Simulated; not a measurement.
Wanted: the native input for a run.

```yaml
Task: relaxation of cell and atoms
Functional: PBEsol
Dispersion: D3(BJ)-ATM
Potentials_or_basis: built-in PAW
Cutoff: "420 eV (not typed: the program's choice for these potentials)"
k_mesh: 10 × 10 × 10
Occupations: fermi-dirac, width 0.05 eV
Spin: collinear spin, ferromagnetic start
Starting_moments: "[3.0, 0.0] μB"
```

Crystal: CrN.

```xyz
2
Lattice="0.0000 2.1999 2.1999 2.1999 0.0000 2.1999 2.1999 2.1999 0.0000" Properties=species:S:1:pos:R:3 pbc="T T T"
Cr    3.2998    3.2998    3.2998
N     0.0000    0.0000    0.0000
```

The cell comes from a database or a generator and needn't be the stable form of this composition.

These files were run (other wordings do the same):

input.yaml

```yaml
crystal:
  lattice:
    - [0.0, 2.19985822, 2.19985822]
    - [2.19985822, 0.0, 2.19985822]
    - [2.19985822, 2.19985822, 0.0]
  atoms:
    - { symbol: Cr, position: [0.75, 0.75, 0.75], spin: 3.0 }
    - { symbol: "N", position: [0.0, 0.0, 0.0] }
hamiltonian:
  xc: pbesol
  pseudopotentials: { kind: paw }
  dispersion: d3bjatm
magnetization:
  spin_polarized: true
kpoints:
  mp_grid: { grid: [10, 10, 10] }
scf:
  occupations: { method: fermi_dirac, width: 0.05 }
output:
  forces: true
  stress: true
  eigenvalues: true
relax:
  f_tol: 0.01
  max_steps: 40
  cell: { stress_tol: 0.05 }
```

Potentials or basis: built-in PAW.

Command:

```sh
$ dft run input.yaml --threads 2 --pin off --max-ram 5632MiB --backend cpu --events-out ev --progress --plain --runs-dir out
```

It gave:

```yaml
Relaxed_volume: 9.99 Å³/atom
Relaxed_cell: a = 3.046 Å, b = 3.046 Å, c = 3.046 Å, α = 60.00°, β = 60.00°, γ = 60.00°
Space_group_after_relaxing_to_0.05_Å: F-43m (No. 216)
Energy_gained_by_relaxing: 25.9 meV/atom
Ionic_steps: 7
Pressure_after_relaxing: 0.0 GPa
Band_gap_on_the_k_mesh: none (metal or under the smearing width)
Net_moment: 1.62 μB per cell
Absolute_moment: 1.80 μB per cell
Site_moments: Cr +1.35; N -0.08 μB
```

Caveat: the plane-wave basis is chosen anew once the cell has moved, so the energies of steps on either side of that aren't comparable; the pressure holds a Pulay correction of +0.5 GPa for the finite cutoff; a cell with one magnetic atom can't hold antiferromagnetic order, which such compounds often take; pairwise dispersion overbinds metals, which lowers pressure and volume; the PAW data sets come from PBE, with cores solved anew for the run's functional, which leaves a small shift of forces and pressure.

Wall time 14 s on 2 threads of AMD EPYC 7R43 64-Core Processor (Zen 3), with other jobs on the host, peak memory 0.37 GiB.
